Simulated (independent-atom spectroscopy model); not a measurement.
**TiS₂: electron backscattering and penetration**

Material: TiS₂, density 3.24 g/cm³ (from a cell in the Crystallography Open Database). Monte Carlo simulation with 6000 electron tracks, free-atom Dirac elastic cross sections and the Joy-Luo stopping power; no straggling, secondaries or channelling.

Beam tilt 0° from the normal.

```
beam (keV)  backscatter coefficient  mean exit energy / beam energy  depth holding 99 % of tracks (nm)  median deposition depth (nm)  radius holding 90 % of exits (nm)
         5                     0.23                            0.65                                270                            92                                150
        20                     0.21                            0.63                               2700                           950                               1700
        50                     0.20                            0.63                              13000                          4600                               8200
```

Run: 2.4 s of CPU time on 1 thread of Intel(R) Xeon(R) Processor @ 2.60GHz (shared host), peak memory 0.87 GiB.
